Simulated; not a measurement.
A crystal relaxed with r2SCAN in a PAW code has space group R-3m:H (No. 166) and a = 3.317 Å, c = 16.439 Å.

```
atom  site       x       y       z
  Xx    3a  0.0000  0.0000  0.0000
  Lu    3b  0.6667  0.3333  0.8333
   O    6c  0.3333  0.6667  0.9037
```

r2SCAN gives a direct gap of 4.42 eV at Γ. With HSE06 the gap is 5.59 eV and direct, at Γ. PBE gives a direct gap of 3.77 eV at Γ. Meshes: r2SCAN 10×10×10, HSE06 6×6×6, PBE 10×10×10.

**Question.** Which element is Xx?
A. K
B. Na
C. H
D. Rb

**Answer.** B. Xx is Na: NaLuO2 (R-3m) from a database of computed structures. Na is surrounded by 6 O at 2.48 Å; Lu is surrounded by 6 O at 2.24 Å; O is surrounded by 3 Lu at 2.24 Å and 3 Na at 2.48 Å.

The values are computed, spin-unpolarised, and not measurements.

Spin-orbit coupling is left out.

Cost: 7 timed runs behind this (inputs of 4 atoms) needed 6.7 s to 2.9 min of wall time each (median 26 s), on 2 threads of Arm Neoverse V1. The hosts were shared with other jobs. The program was a development build.
